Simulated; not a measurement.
Rh: equation of state with r2SCAN

**The experiment to reproduce.**

“Thermal equation of state of rhodium characterized by XRD in a resistively heated diamond anvil cell”, 2024, pmc:11535440 quotes, for a bulk crystal of Rh: bulk modulus 264 ± 1 GPa.

Rh:

```
Rh
1.0
     0.00000    1.89785    1.89785
     1.89785    0.00000    1.89785
     1.89785    1.89785    0.00000
Rh
1
Direct
  0.00000 0.00000 0.00000
```

- Program: an electronic-structure code
- Task: equation of state
- Functional: r2SCAN
- Potentials or basis: all-electron LAPW, scalar-relativistic
- Basis error allowed: 0.001 eV/atom
- k mesh: 12 × 12 × 12
- Occupations: fermi-dirac, width 0.05 eV
- Spin: no spin polarisation

| Property | Result |
| --- | --- |
| Equilibrium volume | 13.71 Å³/atom |
| Bulk modulus | 282 GPa |
| Pressure derivative of the bulk modulus | 5.2 |

Energy against volume, from the lowest point:
| volume (Å³/atom) | energy (meV/atom) |
| --- | --- |
| 12.851 | 54.54 |
| 13.125 | 24.32 |
| 13.398 | 6.62 |
| 13.671 | 0.00 |
| 13.945 | 3.17 |
| 14.218 | 15.00 |
| 14.492 | 34.47 |

All runs of the series together: 75 s on 1 thread of AMD EPYC 7R43 64-Core Processor (Zen 3) (shared host).

Against the measured bulk modulus of Rh, 264 GPa (quoted in “Thermal equation of state of rhodium characterized by XRD in a resistively heated diamond anvil cell”, 2024, pmc:11535440), the calculated 282 GPa is off by +6.8 %. The fit is for a static lattice scaled at fixed shape and fixed fractional positions.
